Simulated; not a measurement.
# TaP (I4_1md): reference runs

Reference runs on TaP: the cell as given and a disturbed copy.

Everything below comes from runs of the program. Logs are shortened: lines on timing, memory, paths and dates and some standing lists are left out, and cuts for length are marked.

## (1) The crystal as given

It takes space group I4_1md (No. 109, tetragonal). The conventional cell has a = 3.325 Å, b = 3.325 Å, c = 11.401 Å, α = 90.00°, β = 90.00°, γ = 90.00°. Ta (site symmetry 2mm) has 6 P at 2.53 to 2.54 Å as nearest neighbours. P (site symmetry 2mm) is surrounded by 6 Ta at 2.53 to 2.54 Å.

The cell is a database's computed one.

## (2) Single point, PBE

The input, input.yaml:

```yaml
crystal:
  lattice:
    - [-1.6624996, 1.6624996, 5.70069652]
    - [1.6624996, -1.6624996, 5.70069652]
    - [1.6624996, 1.6624996, -5.70069652]
  atoms:
    - { symbol: Ta, position: [0.74958442, 0.74958442, 0.0] }
    - { symbol: Ta, position: [0.49958442, 0.99958442, 0.5] }
    - { symbol: P, position: [0.16641757, 0.16641757, 0.0] }
    - { symbol: P, position: [0.91641757, 0.41641757, 0.5] }
hamiltonian:
  xc: pbe
  pseudopotentials: { kind: paw }
kpoints:
  mp_grid: { grid: [11, 11, 11] }
scf:
  occupations: { method: fermi_dirac, width: 0.05 }
output:
  forces: true
  stress: true
  eigenvalues: true
```

Potentials or basis: built-in PAW.

On the command line:

```console
$ dft run input.yaml --threads 2 --pin off --max-ram 5120MiB --backend cpu --events-out ev --progress --plain --runs-dir out
```

Output:

```text
Warning: RAYON_NUM_THREADS=2 ignored (pool sized by the plan → 2); use --threads N
basis.fft_grid_basis auto: the FFT boxes are laid along the combinations [[1, 0, 1], [0, 1, 1], [0, 0, 1]] of the cell's own vectors, 3.325, 3.325 and 6.167 Å long. The dense box has 24×24×45 points. Along the cell's own vectors, as sized, it would have 45×45×45, 3.52 times as many. Of the 8 symmetry operations that the crystal satisfies within crystal.symmetry.tolerance (time reversal apart; of a slab, those that keep its plane) the dense box along the cell's own vectors carries 8, and the one as laid loses 6 of those. basis.fft_grid_basis: typed keeps the cell's own vectors: state it where this run's energies or levels are differenced outside the engine with another run's, or held beside a run that keeps those vectors.
Engine: dft, aarch64-unknown-linux-gnu
Pseudopotentials: kind: paw
Pseudopotential: Ta, paw, valence charge 13, recommended cutoff 420 eV (normal), Ta.paw
Pseudopotential: P, paw, valence charge 5, recommended cutoff 420 eV (normal), P.paw
Functional definition: PBE
  parameter kappa = 0.804
  parameter beta = 0.06672455060314922
  exchange = pbe_x(kappa = kappa, mu = beta*pi^2/3)
  correlation = pbe_c(beta = beta)
Crystal: 4 atoms, lattice volume = 63.025 Å³
Basis set: ecut = 420 eV, 1215 PW (Γ), FFT grids on a1+a3, a2+a3, a3, exchange–correlation on 48×48×90 points (8 copies of the dense FFT grid, shifted against one another)
Bands: 22, of which v1, the nominal top of the filled ones, is band 18 counted from 1 (17 counted from 0)
Symmetry: 8 space group operations
Space group: I41md (ITA 109), of the structure as read, at distance tolerance 4.0e-5 Å
k-points: 126 of 1331 (time reversal used)
Non-local potential: Ta, projectors of the file, l = 0: 3, l = 1: 2, l = 2: 2, l = 3: 1
Non-local potential: P, projectors of the file, l = 0: 2, l = 1: 2, l = 2: 2
PAW form: soft (Blöchl's): semilocal exchange-correlation on the pseudo side does not see the compensation charge
PAW one-centre angular grid: Ta, 590 points (default); XC on 64 Gauss nodes
PAW one-centre angular grid: P, 110 points (default); XC on 64 Gauss nodes
Initial density: superposition of atomic densities (neutral atoms: chi_scale 0, normalization atom), corrected by the library's trained network
Initial wavefunctions: pseudopotential atomic-orbital guess
Functional: x = pbe(κ = 0.804, μ = 0.2195149727645171), c = pbe(β = 0.06672455060314922)
SCF iter   1: F=—  HF=-21379.709502 eV  |F-HF|=—  |Δ(HF+E_count)|=         —  Δρ=8.11e-3  dr2=3.57e-2  ethr=1.77e-3  ⟨swp⟩=6.0  Hψ=14213  notcnv=0
preconditioner: auto → Kerker (q_TF=auto, 2.485 Å⁻¹)  [metal: Δε(μ)=0.025 eV  Ē_g=7.235 eV  σ=0.050 eV  W_gap=0.12  n_scr=12 (ndim 8)  ℏωp=20.9 eV  f_vac=0.000  D(μ)=0.47/eV (n_scr^D=2)]
SCF iter   2: F=—  HF=-21379.705875 eV  |F-HF|=—  |Δ(HF+E_count)|=   3.63e-3  Δρ=4.32e-3  dr2=7.90e-3  ethr=9.90e-5  ⟨swp⟩=1.2  Hψ=3804  notcnv=0
SCF iter   3: F=—  HF=-21379.705858 eV  |F-HF|=—  |Δ(HF+E_count)|=   1.65e-5  Δρ=9.08e-4  dr2=3.74e-4  ethr=2.19e-5  ⟨swp⟩=2.0  Hψ=3677  notcnv=0
SCF iter   4: F=—  HF=-21379.705865 eV  |F-HF|=—  |Δ(HF+E_count)|=   6.54e-6  Δρ=1.26e-4  dr2=1.17e-5  ethr=1.04e-6  ⟨swp⟩=2.2  Hψ=3921  notcnv=0
SCF iter   5: F=—  HF=-21379.705863 eV  |F-HF|=—  |Δ(HF+E_count)|=   2.25e-6  Δρ=2.23e-5  dr2=2.82e-7  ethr=3.25e-8  ⟨swp⟩=2.0  Hψ=3976  notcnv=0
SCF iter   6: F=-21379.705863 eV  HF=-21379.705863 eV  |F-HF|=2.20e-9  |Δ(HF+E_count)|=   5.53e-8  Δρ=3.74e-6  dr2=8.83e-9  ethr=2.78e-10  ⟨swp⟩=5.2  Hψ=12259  notcnv=0
SCF 1 converged in 6 iterations: F = -21379.705863 eV  dr2 = 8.83e-9
SCF converged after 6 iterations
Free energy (F): -21379.705863 eV
Harris-Foulkes:  -21379.705863 eV  (|F-HF|=2.20e-9)
Internal energy: -21379.701848 eV  (E = F + TS)
E sigma→0 (E₀):  -21379.703855 eV
Entropy (-TS):   -0.004015 eV (-1.004 meV/atom)
Fermi energy:    16.016076 eV
--- Per-component energies (eV) ---
  E_band       = -210.161095
  E_kinetic    = 880.283012
  E_local      = -1407.402206  (includes V_loc(G=0)·N_el)
  E_nonlocal   = 96.319889
  E_hartree    = 499.262146
  E_xc         = -564.418418
  E_vxc        = -535.697953  (∫ρ·V_xc dr)
  E_paw        = -17932.574631  (= ΣΔE_a)
  E_vpaw       = -242.186615  (= ΣTr[D̂ρ^β])
  E_aug_tail   = 0.000315  (compensation charges beyond the density's cutoff)
  E_ewald      = -2951.171955
  E_smearing   = -0.004015  (= −TS)
  E_closure    = 0.000000  (closes the sum)
  Σ components = -21379.705863   (vs F -21379.705863, Δ=0.00e0)
--- Forces (eV/Å), atoms counted from 1 ---
  atom   1  Ta    -0.00000000     0.00000000    -0.01222755
  atom   2  Ta     0.00000000    -0.00000000    -0.01222755
  atom   3  P     -0.00000000     0.00000000     0.01223172
  atom   4  P      0.00000000     0.00000000     0.01223172
  max |Σ_I F_I| component: 8.34e-6 eV/Å
--- Stress (GPa, compression-positive) ---
        1.950925      -0.000000      -0.000000
       -0.000000       1.950925       0.000000
       -0.000000       0.000000       1.228932
  P = ⅓ Tr σ = 1.7103 GPa (17.103 kbar)
--- Band table (eV; the first three rows and the last of 126) ---
  k-point 0: bands = ["-51.9829", "-51.9673", "-18.6798", "-18.5312", "-18.5312", "-18.3901", "-18.3901", "-18.3511", "2.3248", "5.1080", "8.9817", "12.6481", "13.4940", "13.4940", "13.5379", "14.0489", "14.3973", "14.3973", "17.0880", "18.0344", "18.6120", "19.2009"]
  k-point 1: bands = ["-51.9814", "-51.9665", "-18.6709", "-18.5501", "-18.5454", "-18.4096", "-18.4045", "-18.3494", "2.5709", "5.2063", "9.1121", "12.2628", "13.1939", "13.2666", "13.2816", "13.8704", "14.5417", "14.7325", "16.6754", "17.3717", "18.7256", "18.8856"]
  k-point 2: bands = ["-51.9775", "-51.9644", "-18.6532", "-18.5987", "-18.5763", "-18.4548", "-18.4416", "-18.3522", "3.2482", "5.4081", "9.5960", "11.3314", "12.0871", "12.5702", "12.7559", "14.0900", "15.0465", "15.1938", "16.3319", "16.4627", "18.2825", "19.4825"]
  k-point 125: bands = ["-51.9747", "-51.9744", "-18.5638", "-18.5354", "-18.5177", "-18.5080", "-18.3990", "-18.3824", "3.5095", "3.5351", "11.3367", "11.4437", "12.4921", "12.8166", "13.0661", "13.5010", "14.7592", "15.3092", "17.1220", "17.9663", "18.3987", "18.8537"]
```

Run time: 10 s. Hardware: 2 threads of Arm Neoverse V1, shared host; peak memory 0.45 GiB.

What came out:

| Item | Value |
| --- | --- |
| Free energy | -21379.7059 eV |
| Pressure | 1.7 GPa |
| Largest force | 0.012 eV/Å |
| Band gap on the k mesh | none (metal or under the smearing width) |

Forces on the atoms (eV/Å):
```
Ta   0.000  0.000 -0.012
Ta   0.000  0.000 -0.012
P    0.000  0.000  0.012
P    0.000  0.000  0.012
```

Stress tensor (GPa, compression positive):
```
1.95 0.00 0.00
0.00 1.95 0.00
0.00 0.00 1.23
```

## (3) Single point, PBE (atoms moved at random, drawn with an rms of 0.05 Å)

The input, input.yaml:

```yaml
crystal:
  lattice:
    - [-1.6624996, 1.6624996, 5.70069652]
    - [1.6624996, -1.6624996, 5.70069652]
    - [1.6624996, 1.6624996, -5.70069652]
  atoms:
    - { symbol: Ta, position: [0.740298, 0.761945, 0.001333] }
    - { symbol: Ta, position: [0.499177, 1.003528, 0.499332] }
    - { symbol: P, position: [0.16011, 0.167528, -0.002282] }
    - { symbol: P, position: [0.903316, 0.407594, 0.481162] }
hamiltonian:
  xc: pbe
  pseudopotentials: { kind: paw }
kpoints:
  mp_grid: { grid: [11, 11, 11] }
scf:
  occupations: { method: fermi_dirac, width: 0.05 }
output:
  forces: true
  stress: true
  eigenvalues: true
```

Potentials or basis: built-in PAW.

On the command line:

```console
$ dft run input.yaml --threads 2 --pin off --max-ram 5120MiB --backend cpu --events-out ev --progress --plain --runs-dir out
```

Output:

```text
Warning: RAYON_NUM_THREADS=2 ignored (pool sized by the plan → 2); use --threads N
basis.fft_grid_basis auto: the FFT boxes are laid along the combinations [[1, 0, 1], [0, 1, 1], [0, 0, 1]] of the cell's own vectors, 3.325, 3.325 and 6.167 Å long. The dense box has 24×24×45 points. Along the cell's own vectors, as sized, it would have 45×45×45, 3.52 times as many. basis.fft_grid_basis: typed keeps the cell's own vectors: state it where this run's energies or levels are differenced outside the engine with another run's, or held beside a run that keeps those vectors.
[... 7 set-up lines as earlier in the session ...]
[... 49 lines left out ...]
  atom   1  Ta    -0.68053261     0.20885785    -0.33072919
  atom   2  Ta    -0.14776021    -0.36889354    -0.62661945
  atom   3  P      0.22436678    -0.11493000     0.46680205
  atom   4  P      0.60392479     0.27496652     0.49055222
  max |Σ_I F_I| component: 5.64e-6 eV/Å
--- Stress (GPa, compression-positive) ---
        1.554473       0.052847       0.409788
        0.052847       1.864998       0.193747
        0.409788       0.193747       2.814114
  P = ⅓ Tr σ = 2.0779 GPa (20.779 kbar)
--- Band table (eV; the first three rows and the last of 666) ---
  k-point 0: bands = ["-51.9821", "-51.9651", "-18.6856", "-18.5393", "-18.5294", "-18.3887", "-18.3789", "-18.3536", "2.3230", "5.1634", "8.9087", "12.6539", "13.3801", "13.4482", "13.5807", "14.0317", "14.4034", "14.4249", "17.1409", "18.1054", "18.5145", "18.9940"]
  k-point 1: bands = ["-51.9806", "-51.9643", "-18.6765", "-18.5564", "-18.5457", "-18.4063", "-18.3953", "-18.3514", "2.5680", "5.2493", "9.0517", "12.2578", "13.1502", "13.2594", "13.2826", "13.8583", "14.5101", "14.7563", "16.6981", "17.4408", "18.6442", "18.8633"]
  k-point 2: bands = ["-51.9767", "-51.9621", "-18.6581", "-18.6029", "-18.5794", "-18.4500", "-18.4332", "-18.3543", "3.2438", "5.4225", "9.5642", "11.3104", "12.0957", "12.5787", "12.8025", "14.0250", "15.0270", "15.2417", "16.3583", "16.4183", "18.2402", "19.4864"]
  k-point 665: bands = ["-51.9712", "-51.9601", "-18.7267", "-18.6139", "-18.5770", "-18.5339", "-18.4240", "-18.3804", "4.4042", "5.3806", "9.6685", "10.2611", "11.6127", "11.9499", "12.9760", "13.4931", "14.7506", "15.2460", "16.7560", "17.4905", "18.6908", "19.5226"]
```

Run time: 63 s. Hardware: 2 threads of Arm Neoverse V1, shared host; peak memory 1 GiB.

What came out:

| Quantity | Value |
| --- | --- |
| Free energy | -21379.6624 eV |
| Pressure | 2.1 GPa |
| Largest force | 0.825 eV/Å |
| Band gap on the k mesh | none (metal or under the smearing width) |

Forces in eV/Å, atoms in the order of the input:
```
Ta  -0.681  0.209 -0.331
Ta  -0.148 -0.369 -0.627
P    0.224 -0.115  0.467
P    0.604  0.275  0.491
```

The run has no spin-orbit coupling, so splittings on Ta are missing.
